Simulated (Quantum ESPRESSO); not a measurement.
Wanted: the native input for a Quantum ESPRESSO 7.5 run.

| Item | Value |
| --- | --- |
| Task | optical spectrum |
| Functional | N12 |
| Potentials or basis | PseudoDojo 0.5 SR PBE stringent |
| Cutoff | 1143 eV |
| Density cutoff | 4572 eV |
| k mesh | 6 × 6 × 6 |
| Occupations | fermi-dirac, width 0.05 eV |
| Spin | collinear spin, ferromagnetic start |
| Starting moments | [0.5, 0.0] μB |
| Mixing beta | 0.3 |
| Most SCF iterations | 120 |
| SCF threshold | 4e-10 Ry |
| Nosym | yes |
| Noinv | yes |

Crystal: YN.

```
CELL_PARAMETERS angstrom
-2.43850 0.00000 2.43850
0.00000 2.43850 2.43850
-2.43850 2.43850 0.00000
ATOMIC_POSITIONS crystal
Y 0.00000 0.00000 0.00000
N 0.50000 0.50000 0.50000
```

These files were run (other wordings do the same):

pw.in

```
&CONTROL
  calculation = 'scf'
  prefix = 'pwscf'
  outdir = './tmp'
  pseudo_dir = './pseudo'
  tprnfor = .true.
  tstress = .true.
  disk_io = 'low'
/
&SYSTEM
  space_group = 225
  A = 4.877
  nat = 2
  ntyp = 2
  ecutwfc = 84
  nbnd = 27
  input_dft = 'XC-000I-000I-082L-080L-000I-000I'
  occupations = 'smearing'
  smearing = 'fd'
  degauss = 0.00367493
  nspin = 2
  starting_magnetization(1) = 0.0455
  starting_magnetization(2) = 0
  nosym = .true.
  noinv = .true.
/
&ELECTRONS
  conv_thr = 4d-10
  electron_maxstep = 120
  mixing_beta = 0.3
/
ATOMIC_SPECIES
Y     88.9058 Y.upf
N     14.0070 N.upf
ATOMIC_POSITIONS crystal_sg
Y      0.0000000000    0.0000000000    0.0000000000
N      0.5000000000    0.0000000000    0.0000000000
K_POINTS automatic
6 6 6 0 0 0
```

epsilon.in

```
&INPUTPP
  prefix = 'pwscf'
  outdir = './tmp'
  calculation = 'eps'
/
&ENERGY_GRID
  smeartype = 'gauss'
  intersmear = 0.3
  intrasmear = 0
  wmin = 0
  wmax = 25
  nw = 251
/
```

Potentials or basis: PseudoDojo 0.5 SR PBE stringent.

Run with:

```console
$ OMP_NUM_THREADS=1 pw.x -in pw.in > pw.out
$ OMP_NUM_THREADS=1 epsilon.x -in epsilon.in > epsilon.out
```

It gave:

```json
{
 "Pressure": "-1.5 GPa",
 "Band gap on the k mesh": "0.05 eV, indirect (least direct gap 0.44 eV)",
 "Net moment": "0.00 μB per cell",
 "Absolute moment": "0.00 μB per cell",
 "Valence electrons inside the program's atomic spheres": "Y 7.77; N 5.28"
}
```

Caveat: the potentials were made for another functional, which shifts forces and pressure; the program leaves the non-local potential out of the optical matrix elements, which shifts intensities by tens of percent; spectra need much finer meshes, so this one isn't converged; independent-particle spectra lack excitons.

It took 5.8 min on 1 thread of INTEL(R) XEON(R) PLATINUM 8581C CPU @ 2.30GHz (Emerald Rapids), on a shared host, peak memory 0.53 GiB.
